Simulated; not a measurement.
**SrGaSnH: input, output and frames of a trajectory**

All numbers below come from DFT PBEsol, scalar-relativistic, plane waves, PAW. Settings: plane waves to 420 eV, k-mesh 2×2×2 (shifted by 0.5, 0.5, 0.5 steps), Fermi–Dirac smearing 0.22 eV. The mesh is coarse. No spin polarisation.

16 atoms, starting at 1.10 times the perfect crystal's volume (space group P3m1, the cell as given, not relaxed at this level); Langevin thermostat at 2600 K (friction 0.005 fs⁻¹), fixed cell; 25 steps of 0.25 fs. The run is short and not equilibrated.

Self-consistency was reached.

Command:
```bash
dft run input.yaml --threads 4 --pin off --max-ram 5120MiB --backend cpu --events-out ev --progress --plain --runs-dir out
```

Input:
```yaml
crystal:
  lattice:
    - [4.6276106382, 0.0, -5.3587725354]
    - [4.6276106382, 0.0, 5.3587725354]
    - [-1.0e-10, -8.015256743, 0.0]
  atoms:
    - { symbol: Sr, position: [0.5, 0.5, 0.0] }
    - { symbol: Sr, position: [0.25, 0.25, 0.5] }
    - { symbol: Sr, position: [0.0, 0.0, 0.0] }
    - { symbol: Sr, position: [0.75, 0.75, 0.5] }
    - { symbol: Ga, position: [0.1997, 0.8003, 0.3333333333] }
    - { symbol: Ga, position: [0.9497, 0.5503, 0.8333333333] }
    - { symbol: Ga, position: [0.6997, 0.3003, 0.3333333333] }
    - { symbol: Ga, position: [0.4497, 0.0503, 0.8333333333] }
    - { symbol: Sn, position: [0.02395, 0.47605, 0.1666666667] }
    - { symbol: Sn, position: [0.77395, 0.22605, 0.6666666667] }
    - { symbol: Sn, position: [0.52395, 0.97605, 0.1666666667] }
    - { symbol: Sn, position: [0.27395, 0.72605, 0.6666666667] }
    - { symbol: H, position: [0.0317, 0.9683, 0.3333333333] }
    - { symbol: H, position: [0.7817, 0.7183, 0.8333333333] }
    - { symbol: H, position: [0.5317, 0.4683, 0.3333333333] }
    - { symbol: H, position: [0.2817, 0.2183, 0.8333333333] }
basis:
  ecutwfc: 420
kpoints:
  mp_grid: { grid: [2, 2, 2], shift: [0.5, 0.5, 0.5] }
hamiltonian:
  xc: pbesol
scf:
  occupations: { method: fermi_dirac, width: 0.2241 }
  lower_state_search: "off"
  convergence: { dr2_threshold: 1.0e-07 }
output:
  forces: true
  stress: true
md:
  timestep: 0.25
  n_steps: 25
  ensemble: nvt_langevin
  temperature: 2600.0
  initial_velocities: maxwell_boltzmann
  seed: 8308
  friction: 0.005
```

Output (its end):
```
...
SCF converged after 6 iterations
Free energy (F): -52809.499522 eV
Harris-Foulkes:  -52809.499522 eV  (|F-HF|=1.09e-9)
Internal energy: -52809.162689 eV  (E = F + TS)
E sigma→0 (E₀):  -52809.331106 eV
Entropy (-TS):   -0.336833 eV (-21.052 meV/atom)
Fermi energy:    7.300488 eV
--- Per-component energies (eV) ---
  E_band       = -1210.918910
  E_kinetic    = 2231.753626
  E_local      = -16333.908921  (includes V_loc(G=0)·N_el)
  E_nonlocal   = 2392.271414
  E_hartree    = 7516.057323
  E_xc         = -2505.404511
  E_vxc        = -1302.623226  (∫ρ·V_xc dr)
  E_paw        = -34636.507696  (= ΣΔE_a)
  E_vpaw       = -3230.520896  (= ΣTr[D̂ρ^β])
  E_aug_tail   = -0.004970  (compensation charges beyond the density's cutoff)
  E_ewald      = -11478.547614
  E_core_change = 5.128660  (= ΣΔE_core)
  E_smearing   = -0.336833  (= −TS)
  E_closure    = -0.000000  (closes the sum)
  Σ components = -52809.499522   (vs F -52809.499522, Δ=0.00e0)
--- Forces (eV/Å), atoms counted from 1 ---
  atom   1  Sr    -0.08502909     0.04571832    -0.08254264
  atom   2  Sr     0.10308362     0.08470678    -0.00889465
  atom   3  Sr     0.15793321    -0.01919199    -0.10612802
  atom   4  Sr    -0.05967713     0.13745283    -0.14830505
  atom   5  Ga    -0.18606059     0.35224155    -0.07435928
  atom   6  Ga     0.26907357    -0.00079666    -4.57794060
  atom   7  Ga    -0.35128732    -0.31396954     0.46367781
  atom   8  Ga    -0.10492886     0.03083938    -0.27386864
  atom   9  Sn     0.35787356     0.16877021     0.21738536
  atom  10  Sn     0.28806446     0.15270991    -0.01764620
  atom  11  Sn     0.06227529    -0.05768407     0.41739419
  atom  12  Sn    -0.06956743    -0.52915484     0.15880291
  atom  13  H      0.10154113     0.06981486     0.00988035
  atom  14  H     -0.21601012     0.01008138     4.42017110
  atom  15  H     -0.12417265     0.03623960    -0.64563529
  atom  16  H     -0.14310719    -0.16778318     0.24800016
  max |Σ_I F_I| component: 8.49e-6 eV/Å
--- Stress (GPa, compression-positive) ---
       -4.935428       0.104071      -0.327607
        0.104071      -5.671269      -0.040049
       -0.327607      -0.040049      -1.976002
  P = ⅓ Tr σ = -4.1942 GPa (-41.942 kbar)
--- MD trajectory: 25 steps, t = 0.0 → 6.2 fs ---
  final state: T = 2125.3 K   F+E_penalty+E_count = -52809.49952226 eV   E_kin = 4.395455 eV
```

Frames along the run (Å, eV/Å; dE is the potential energy from the first frame):

```xyz
16
Lattice="4.628 0.000 -5.359 4.628 0.000 5.359 0.000 -8.015 0.000" Properties=species:S:1:pos:R:3:forces:R:3 pbc="T T T" time_fs=0.00 dE_eV=0.0000 T_K=2438
Sr    4.628    0.000    0.000    0.000    0.063   -0.044
Sr    2.314   -4.008    0.000    0.000    0.063   -0.044
Sr    0.000    0.000    0.000    0.000    0.063   -0.044
Sr    6.941   -4.008    0.000    0.000    0.063   -0.044
Ga    4.628   -2.672    3.218    0.000    0.023    0.066
Ga    6.941   -6.679   -2.140    0.000    0.023    0.066
Ga    4.628   -2.672   -2.140    0.000    0.023    0.066
Ga    2.314   -6.679   -2.140    0.000    0.023    0.066
Sn    2.314   -1.336    2.423    0.000   -0.075    0.183
Sn    4.628   -5.344   -2.936    0.000   -0.075    0.183
Sn    6.941   -1.336    2.423    0.000   -0.075    0.183
Sn    4.628   -5.344    2.423    0.000   -0.075    0.183
H     4.628   -2.672    5.019    0.000   -0.011   -0.205
H     6.941   -6.679   -0.340    0.000   -0.011   -0.205
H     4.628   -2.672   -0.340    0.000   -0.011   -0.205
H     2.314   -6.679   -0.340    0.000   -0.011   -0.205
16
Lattice="4.628 0.000 -5.359 4.628 0.000 5.359 0.000 -8.015 0.000" Properties=species:S:1:pos:R:3:forces:R:3 pbc="T T T" time_fs=0.50 dE_eV=-0.0018 T_K=2541
Sr    4.627   -0.003    0.004   -0.015    0.057   -0.049
Sr    2.314   -4.007   -0.002    0.011    0.065   -0.039
Sr   -0.003    0.002    0.002    0.020    0.055   -0.052
Sr    6.942   -4.006    0.005   -0.007    0.076   -0.054
Ga    4.630   -2.675    3.217   -0.014    0.046    0.043
Ga    6.941   -6.681   -2.135   -0.007    0.025   -0.171
Ga    4.633   -2.668   -2.145   -0.019   -0.001    0.134
Ga    2.314   -6.679   -2.140   -0.008    0.024    0.028
Sn    2.313   -1.338    2.419    0.023   -0.058    0.183
Sn    4.625   -5.346   -2.935    0.018   -0.058    0.162
Sn    6.943   -1.335    2.420    0.003   -0.075    0.198
Sn    4.627   -5.341    2.422   -0.002   -0.106    0.175
H     4.624   -2.675    5.009    0.008   -0.005   -0.180
H     6.929   -6.678   -0.394    0.014   -0.017    0.051
H     4.638   -2.670   -0.322   -0.012   -0.008   -0.281
H     2.322   -6.675   -0.354   -0.012   -0.021   -0.149
16
Lattice="4.628 0.000 -5.359 4.628 0.000 5.359 0.000 -8.015 0.000" Properties=species:S:1:pos:R:3:forces:R:3 pbc="T T T" time_fs=1.00 dE_eV=0.0188 T_K=2584
Sr    4.627   -0.006    0.008   -0.029    0.050   -0.053
Sr    2.314   -4.006   -0.005    0.021    0.068   -0.034
Sr   -0.006    0.004    0.005    0.039    0.047   -0.059
Sr    6.943   -4.006    0.010   -0.015    0.089   -0.064
Ga    4.632   -2.679    3.215   -0.029    0.069    0.019
Ga    6.940   -6.682   -2.129   -0.010    0.026   -0.507
Ga    4.639   -2.665   -2.150   -0.039   -0.025    0.193
Ga    2.314   -6.678   -2.140   -0.015    0.025   -0.023
Sn    2.312   -1.340    2.414    0.047   -0.039    0.184
Sn    4.623   -5.348   -2.934    0.037   -0.040    0.139
Sn    6.944   -1.333    2.418    0.008   -0.074    0.216
Sn    4.627   -5.338    2.422   -0.006   -0.137    0.168
H     4.619   -2.677    4.999    0.016    0.001   -0.152
H     6.916   -6.676   -0.450    0.024   -0.023    0.406
H     4.648   -2.670   -0.304   -0.025   -0.004   -0.350
H     2.331   -6.667   -0.371   -0.025   -0.034   -0.082
16
Lattice="4.628 0.000 -5.359 4.628 0.000 5.359 0.000 -8.015 0.000" Properties=species:S:1:pos:R:3:forces:R:3 pbc="T T T" time_fs=1.50 dE_eV=0.0691 T_K=2606
Sr    4.627   -0.009    0.012   -0.044    0.044   -0.056
Sr    2.315   -4.006   -0.007    0.032    0.070   -0.029
Sr   -0.009    0.006    0.008    0.059    0.038   -0.065
Sr    6.944   -4.005    0.014   -0.022    0.101   -0.073
Ga    4.635   -2.682    3.213   -0.046    0.093   -0.005
Ga    6.940   -6.683   -2.123   -0.005    0.024   -0.970
Ga    4.645   -2.662   -2.154   -0.060   -0.051    0.246
Ga    2.315   -6.678   -2.139   -0.023    0.026   -0.075
Sn    2.312   -1.341    2.410    0.072   -0.019    0.184
Sn    4.620   -5.351   -2.932    0.057   -0.021    0.116
Sn    6.945   -1.332    2.415    0.012   -0.072    0.235
Sn    4.626   -5.335    2.422   -0.011   -0.169    0.159
H     4.612   -2.678    4.990    0.028    0.006   -0.126
H     6.904   -6.673   -0.505    0.025   -0.025    0.886
H     4.659   -2.670   -0.284   -0.038    0.002   -0.413
H     2.341   -6.658   -0.386   -0.036   -0.048   -0.014
16
Lattice="4.628 0.000 -5.359 4.628 0.000 5.359 0.000 -8.015 0.000" Properties=species:S:1:pos:R:3:forces:R:3 pbc="T T T" time_fs=2.00 dE_eV=0.1515 T_K=2599
Sr    4.626   -0.012    0.016   -0.056    0.039   -0.059
Sr    2.315   -4.005   -0.010    0.042    0.072   -0.023
Sr   -0.011    0.009    0.010    0.078    0.030   -0.071
Sr    6.945   -4.004    0.019   -0.028    0.110   -0.082
Ga    4.637   -2.685    3.211   -0.061    0.117   -0.023
Ga    6.939   -6.684   -2.118    0.011    0.018   -1.554
Ga    4.651   -2.658   -2.159   -0.083   -0.080    0.287
Ga    2.315   -6.677   -2.139   -0.031    0.027   -0.135
Sn    2.311   -1.343    2.406    0.097    0.002    0.184
Sn    4.617   -5.353   -2.931    0.078   -0.001    0.091
Sn    6.947   -1.331    2.413    0.017   -0.070    0.255
Sn    4.626   -5.332    2.421   -0.016   -0.203    0.150
H     4.606   -2.682    4.982    0.037    0.015   -0.104
H     6.893   -6.671   -0.557    0.014   -0.025    1.485
H     4.669   -2.672   -0.267   -0.051    0.012   -0.464
H     2.352   -6.648   -0.402   -0.049   -0.063    0.063
16
Lattice="4.628 0.000 -5.359 4.628 0.000 5.359 0.000 -8.015 0.000" Properties=species:S:1:pos:R:3:forces:R:3 pbc="T T T" time_fs=2.50 dE_eV=0.2704 T_K=2652
Sr    4.625   -0.015    0.019   -0.067    0.035   -0.061
Sr    2.316   -4.004   -0.012    0.051    0.072   -0.018
Sr   -0.014    0.011    0.013    0.096    0.022   -0.075
Sr    6.946   -4.003    0.024   -0.033    0.119   -0.090
Ga    4.640   -2.689    3.208   -0.077    0.141   -0.046
Ga    6.938   -6.685   -2.112    0.040    0.010   -2.284
Ga    4.657   -2.655   -2.164   -0.107   -0.110    0.321
Ga    2.315   -6.677   -2.138   -0.040    0.029   -0.193
Sn    2.310   -1.345    2.402    0.125    0.022    0.186
Sn    4.614   -5.355   -2.930    0.101    0.017    0.065
Sn    6.948   -1.330    2.410    0.022   -0.069    0.275
Sn    4.626   -5.329    2.421   -0.021   -0.237    0.140
H     4.602   -2.686    4.972    0.045    0.024   -0.077
H     6.883   -6.670   -0.606   -0.011   -0.020    2.227
H     4.679   -2.676   -0.251   -0.064    0.025   -0.505
H     2.363   -6.636   -0.416   -0.060   -0.078    0.135
16
Lattice="4.628 0.000 -5.359 4.628 0.000 5.359 0.000 -8.015 0.000" Properties=species:S:1:pos:R:3:forces:R:3 pbc="T T T" time_fs=3.00 dE_eV=0.4202 T_K=2515
Sr    4.625   -0.017    0.023   -0.077    0.031   -0.063
Sr    2.317   -4.003   -0.014    0.061    0.072   -0.013
Sr   -0.017    0.014    0.016    0.113    0.014   -0.080
Sr    6.947   -4.003    0.029   -0.039    0.126   -0.098
Ga    4.643   -2.693    3.206   -0.095    0.166   -0.063
Ga    6.938   -6.687   -2.106    0.081    0.000   -3.119
Ga    4.663   -2.651   -2.169   -0.134   -0.139    0.350
Ga    2.315   -6.676   -2.138   -0.049    0.030   -0.242
Sn    2.310   -1.346    2.398    0.153    0.041    0.187
Sn    4.611   -5.358   -2.928    0.125    0.035    0.044
Sn    6.950   -1.329    2.407    0.026   -0.067    0.295
Sn    4.625   -5.326    2.421   -0.027   -0.273    0.131
H     4.597   -2.691    4.964    0.054    0.033   -0.055
H     6.876   -6.668   -0.650   -0.050   -0.010    3.069
H     4.687   -2.679   -0.236   -0.073    0.036   -0.539
H     2.374   -6.624   -0.427   -0.069   -0.094    0.196
16
Lattice="4.628 0.000 -5.359 4.628 0.000 5.359 0.000 -8.015 0.000" Properties=species:S:1:pos:R:3:forces:R:3 pbc="T T T" time_fs=3.25 dE_eV=0.5019 T_K=2438
Sr    4.624   -0.018    0.025   -0.082    0.030   -0.063
Sr    2.317   -4.002   -0.016    0.065    0.073   -0.011
Sr   -0.018    0.015    0.018    0.120    0.011   -0.081
Sr    6.948   -4.003    0.032   -0.042    0.130   -0.102
Ga    4.645   -2.694    3.205   -0.104    0.179   -0.072
Ga    6.938   -6.687   -2.104    0.106   -0.006   -3.549
Ga    4.666   -2.649   -2.171   -0.148   -0.154    0.363
Ga    2.315   -6.676   -2.138   -0.054    0.030   -0.265
Sn    2.309   -1.347    2.397    0.168    0.050    0.188
Sn    4.610   -5.359   -2.928    0.136    0.044    0.035
Sn    6.950   -1.328    2.405    0.028   -0.065    0.305
Sn    4.625   -5.324    2.421   -0.030   -0.292    0.127
H     4.594   -2.693    4.960    0.059    0.037   -0.043
H     6.872   -6.668   -0.669   -0.074   -0.004    3.499
H     4.690   -2.680   -0.228   -0.077    0.040   -0.554
H     2.379   -6.618   -0.432   -0.073   -0.101    0.224
16
Lattice="4.628 0.000 -5.359 4.628 0.000 5.359 0.000 -8.015 0.000" Properties=species:S:1:pos:R:3:forces:R:3 pbc="T T T" time_fs=3.75 dE_eV=0.6709 T_K=2380
Sr    4.624   -0.020    0.029   -0.089    0.028   -0.064
Sr    2.317   -4.001   -0.018    0.074    0.074   -0.008
Sr   -0.020    0.018    0.020    0.133    0.004   -0.085
Sr    6.949   -4.002    0.037   -0.047    0.136   -0.110
Ga    4.648   -2.698    3.202   -0.120    0.208   -0.089
Ga    6.937   -6.689   -2.098    0.161   -0.020   -4.400
Ga    4.672   -2.646   -2.176   -0.178   -0.182    0.386
Ga    2.315   -6.676   -2.137   -0.064    0.030   -0.303
Sn    2.308   -1.348    2.393    0.198    0.070    0.190
Sn    4.607   -5.361   -2.926    0.159    0.061    0.019
Sn    6.952   -1.327    2.403    0.032   -0.063    0.323
Sn    4.625   -5.321    2.421   -0.036   -0.331    0.123
H     4.589   -2.695    4.951    0.067    0.042   -0.018
H     6.866   -6.667   -0.701   -0.127    0.011    4.348
H     4.696   -2.680   -0.214   -0.083    0.045   -0.581
H     2.389   -6.607   -0.440   -0.081   -0.113    0.270
16
Lattice="4.628 0.000 -5.359 4.628 0.000 5.359 0.000 -8.015 0.000" Properties=species:S:1:pos:R:3:forces:R:3 pbc="T T T" time_fs=4.25 dE_eV=0.8196 T_K=2304
Sr    4.622   -0.022    0.032   -0.094    0.027   -0.066
Sr    2.317   -4.000   -0.020    0.082    0.075   -0.006
Sr   -0.023    0.021    0.023    0.144   -0.003   -0.089
Sr    6.950   -4.002    0.042   -0.051    0.141   -0.118
Ga    4.651   -2.702    3.199   -0.135    0.237   -0.095
Ga    6.936   -6.690   -2.092    0.219   -0.029   -5.104
Ga    4.679   -2.642   -2.180   -0.209   -0.209    0.406
Ga    2.315   -6.675   -2.137   -0.074    0.030   -0.327
Sn    2.307   -1.349    2.389    0.228    0.089    0.193
Sn    4.604   -5.363   -2.925    0.183    0.079    0.006
Sn    6.953   -1.326    2.400    0.037   -0.061    0.342
Sn    4.624   -5.318    2.420   -0.042   -0.372    0.122
H     4.584   -2.700    4.945    0.075    0.049   -0.005
H     6.858   -6.669   -0.723   -0.182    0.021    5.045
H     4.704   -2.679   -0.201   -0.091    0.049   -0.602
H     2.400   -6.598   -0.445   -0.090   -0.123    0.299
16
Lattice="4.628 0.000 -5.359 4.628 0.000 5.359 0.000 -8.015 0.000" Properties=species:S:1:pos:R:3:forces:R:3 pbc="T T T" time_fs=4.75 dE_eV=0.9160 T_K=2187
Sr    4.621   -0.025    0.036   -0.095    0.028   -0.069
Sr    2.318   -3.999   -0.022    0.089    0.078   -0.005
Sr   -0.026    0.024    0.026    0.152   -0.009   -0.093
Sr    6.951   -4.002    0.046   -0.054    0.143   -0.125
Ga    4.654   -2.705    3.196   -0.149    0.267   -0.091
Ga    6.936   -6.691   -2.087    0.269   -0.031   -5.504
Ga    4.685   -2.639   -2.185   -0.242   -0.234    0.423
Ga    2.315   -6.675   -2.136   -0.083    0.029   -0.338
Sn    2.307   -1.350    2.385    0.260    0.110    0.197
Sn    4.602   -5.364   -2.924    0.207    0.097   -0.004
Sn    6.954   -1.325    2.397    0.043   -0.061    0.362
Sn    4.624   -5.314    2.420   -0.048   -0.413    0.126
H     4.579   -2.704    4.941    0.083    0.056   -0.003
H     6.849   -6.670   -0.731   -0.228    0.025    5.429
H     4.713   -2.676   -0.188   -0.101    0.048   -0.619
H     2.415   -6.588   -0.448   -0.103   -0.134    0.313
16
Lattice="4.628 0.000 -5.359 4.628 0.000 5.359 0.000 -8.015 0.000" Properties=species:S:1:pos:R:3:forces:R:3 pbc="T T T" time_fs=5.25 dE_eV=0.9383 T_K=2183
Sr    4.620   -0.027    0.040   -0.094    0.032   -0.073
Sr    2.318   -3.999   -0.024    0.095    0.081   -0.005
Sr   -0.028    0.027    0.028    0.157   -0.015   -0.097
Sr    6.952   -4.003    0.051   -0.056    0.144   -0.133
Ga    4.657   -2.709    3.193   -0.162    0.295   -0.088
Ga    6.935   -6.692   -2.082    0.296   -0.025   -5.514
Ga    4.692   -2.635   -2.190   -0.277   -0.259    0.437
Ga    2.315   -6.674   -2.136   -0.092    0.028   -0.330
Sn    2.306   -1.352    2.381    0.292    0.130    0.202
Sn    4.600   -5.366   -2.923    0.233    0.116   -0.011
Sn    6.955   -1.325    2.394    0.050   -0.059    0.381
Sn    4.623   -5.311    2.419   -0.054   -0.452    0.135
H     4.574   -2.708    4.936    0.090    0.062    0.004
H     6.840   -6.672   -0.727   -0.252    0.023    5.418
H     4.722   -2.670   -0.178   -0.109    0.043   -0.631
H     2.429   -6.579   -0.448   -0.115   -0.144    0.305
16
Lattice="4.628 0.000 -5.359 4.628 0.000 5.359 0.000 -8.015 0.000" Properties=species:S:1:pos:R:3:forces:R:3 pbc="T T T" time_fs=5.75 dE_eV=0.8954 T_K=2142
Sr    4.618   -0.030    0.043   -0.090    0.039   -0.078
Sr    2.319   -3.998   -0.026    0.099    0.084   -0.007
Sr   -0.030    0.029    0.031    0.158   -0.018   -0.102
Sr    6.953   -4.003    0.055   -0.058    0.142   -0.140
Ga    4.660   -2.712    3.190   -0.175    0.324   -0.084
Ga    6.935   -6.693   -2.077    0.297   -0.015   -5.174
Ga    4.699   -2.632   -2.194   -0.314   -0.286    0.451
Ga    2.315   -6.673   -2.136   -0.100    0.028   -0.310
Sn    2.305   -1.353    2.378    0.325    0.150    0.208
Sn    4.597   -5.368   -2.922    0.260    0.135   -0.016
Sn    6.956   -1.324    2.391    0.056   -0.058    0.400
Sn    4.623   -5.308    2.419   -0.061   -0.491    0.145
H     4.570   -2.710    4.932    0.097    0.066    0.009
H     6.829   -6.672   -0.710   -0.248    0.018    5.050
H     4.731   -2.665   -0.170   -0.117    0.039   -0.639
H     2.442   -6.568   -0.447   -0.128   -0.157    0.286
16
Lattice="4.628 0.000 -5.359 4.628 0.000 5.359 0.000 -8.015 0.000" Properties=species:S:1:pos:R:3:forces:R:3 pbc="T T T" time_fs=6.25 dE_eV=0.8072 T_K=2125
Sr    4.617   -0.032    0.046   -0.085    0.046   -0.083
Sr    2.320   -3.997   -0.028    0.103    0.085   -0.009
Sr   -0.033    0.032    0.034    0.158   -0.019   -0.106
Sr    6.954   -4.003    0.059   -0.060    0.137   -0.148
Ga    4.663   -2.715    3.187   -0.186    0.352   -0.074
Ga    6.934   -6.695   -2.072    0.269   -0.001   -4.578
Ga    4.705   -2.628   -2.199   -0.351   -0.314    0.464
Ga    2.315   -6.673   -2.136   -0.105    0.031   -0.274
Sn    2.304   -1.354    2.374    0.358    0.169    0.217
Sn    4.595   -5.370   -2.921    0.288    0.153   -0.018
Sn    6.958   -1.323    2.389    0.062   -0.058    0.417
Sn    4.622   -5.304    2.418   -0.070   -0.529    0.159
H     4.568   -2.714    4.928    0.102    0.070    0.010
H     6.817   -6.672   -0.682   -0.216    0.010    4.420
H     4.739   -2.661   -0.162   -0.124    0.036   -0.646
H     2.456   -6.560   -0.442   -0.143   -0.168    0.248
```

Wall-clock times with 16 atoms in the input: PBEsol single point, 5.8 s; PBEsol dynamics run, 1.7 min. They ran on 4 threads (processor not recorded). Each time covers all that its run computed. The program was a development build.
